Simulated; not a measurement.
AlP:

```xyz
2
Lattice="0.0000 2.7255 2.7255 2.7255 0.0000 2.7255 2.7255 2.7255 0.0000" Properties=species:S:1:pos:R:3 pbc="T T T"
P     4.0882    4.0882    4.0882
Al    0.0000    0.0000    0.0000
```

Base run:

* Program: an electronic-structure code
* Functional: LDA
* Potentials or basis: all-electron LAPW, scalar-relativistic
* Cutoff: 219 eV (chosen from the basis error)
* Basis error allowed: 0.001 eV/atom
* k mesh: 8 × 8 × 8
* Occupations: gaussian, width 0.02 eV
* Spin: no spin polarisation

Its results: band gap on the k mesh 1.44 eV, indirect (least direct gap 3.14 eV); pressure -0.9 GPa.

The run is repeated on the same cell with these changes: functional from LDA to PBE. What comes out?

Band gap on the k mesh 1.57 eV, indirect (least direct gap 3.34 eV); pressure 2.7 GPa.

PBE binds less tightly than LDA, so the same cell stands under more pressure.

A k mesh can miss the band edges.

Wall times with 2 atoms in the input: LDA single point, 4.1 s; PBE single point, 4.1 s. They ran on one thread of Arm Neoverse V2. Each time covers all that its run computed. The hosts were shared with other jobs. The program was a development build.
